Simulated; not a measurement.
## NaPN$_{2}$, a database entry at a rescaled volume

```
CELL_PARAMETERS angstrom
-2.51964 2.51964 3.53512
2.51964 -2.51964 3.53512
2.51964 2.51964 -3.53512
ATOMIC_POSITIONS crystal
Na 0.50000 0.50000 0.00000
Na 0.25000 0.75000 0.50000
N 0.37500 0.24890 0.37390
N 0.75110 0.12500 0.12610
N 0.87500 0.00110 0.62610
N 0.99890 0.62500 0.87390
P 0.00000 0.00000 0.00000
P 0.75000 0.25000 0.50000
```

Method: r2SCAN, no spin polarisation; PAW, plane waves to 500 eV, 7×7×7 Γ-centred mesh, fermi-dirac occupations (width 0.1 eV), atoms fixed.

**Band edges.** Within 0.7 eV of the edges, the states project mainly on N p (92 %) below the gap and on P p (45 %) and N s (15 %) above it.
**Charges.** Bader charges in e: Na +0.86, P +3.54, N -2.20. In the mean P gives up most and N takes most.
**Stress.** The pressure is -7.3 GPa (compression positive), so with the atoms held at these fractions the cell would first shrink. The principal stresses -7.8, -7.8, -6.3 GPa differ, so its shape would change too.
**Electronic structure.** The gap is 5.18 eV, indirect (the least direct gap found is 5.31 eV). A semilocal functional usually gives too small a gap.

Origin: a database entry at a rescaled volume.

The run behind this (8 atoms in its input) took 3.8 min (wall time) on one thread (processor not recorded). The program was a development build.
